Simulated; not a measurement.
The elements of this relaxed trial crystal are hidden behind letters.

```
lattice vectors (Å)
   3.3070    0.0000    0.0000
   0.0000    2.8609    2.9905
   0.0000   -2.8609    2.9905
fractional positions
X 0.5000 0.0984 0.7010
X 0.5000 0.7010 0.0984
X 0.0000 0.2320 0.2320
Z 0.0000 0.7438 0.4859
Z 0.0000 0.4859 0.7438
```

Level of theory: DFT PBE, scalar-relativistic, plane waves, PAW. Settings of the last relaxation (5-atom cell): 420 eV, 12×10×10 k points, Gaussian smearing of 0.10 eV, no spin polarisation.

| Item | Value |
| --- | --- |
| Space group | Amm2 (No. 38) |
| Conventional cell | a = 3.307 Å, b = 5.722 Å, c = 5.981 Å |
| Volume per atom | 11.32 Å³ |
| Density | 4.92 g/cm³ |
| Formation energy | −0.01 eV/atom |
| Gap on the 12×10×10 mesh of the 5-atom cell | 0 eV (a metal) |

Energies are uncorrected and count from the elements' standard states at the same level.

Question: X is a d-block element of period 4 and Z is a p-block element of period 2. Which elements are they?

Answer: X = Ti, Z = C, so the formula is Ti3C2. Density times volume gives a mean mass of 4.92 × 11.32/1.6605 = 33.5 u per atom, and this set has 33.5 u. Among the elements that the hints allow, noble gases aside, only these give it. Around Ti on a site of symmetry m lie 1 Ti at 2.27 Å, 4 C at 2.32–2.41 Å, 2 Ti at 2.59 Å and 2 Ti at 2.82 Å; Ti on a site of symmetry mm2 has 2 C at 2.24 Å, 2 C at 2.41 Å, 4 Ti at 2.59 Å and 4 Ti at 2.82 Å; C is surrounded by 1 C at 1.48 Å and 6 Ti at 2.24–2.41 Å.

A structure relaxed within its symmetry needn't be a true minimum. Another cell of Ti3C2 relaxed alike, in P6_3/mmc (a Materials Project cell), lies 0.69 eV/atom lower, so this cell isn't the stable form at this level.

Wall time of the runs, where recorded: PBE single point (2 runs, 5 atoms), 1.6 to 8 s each; PBE cell relaxation (4 runs, 5 to 10 atoms), 7.8 to 94 s each. They ran on one thread of AMD EPYC 9R45 (Zen 5). Launch command: `dft run input.yaml --threads 1 --pin off --max-ram 2560MiB --backend cpu --events-out ev --progress --plain --runs-dir out`. Each time covers all that its run computed. The hosts were shared, so the times are rough. The program was a development build.
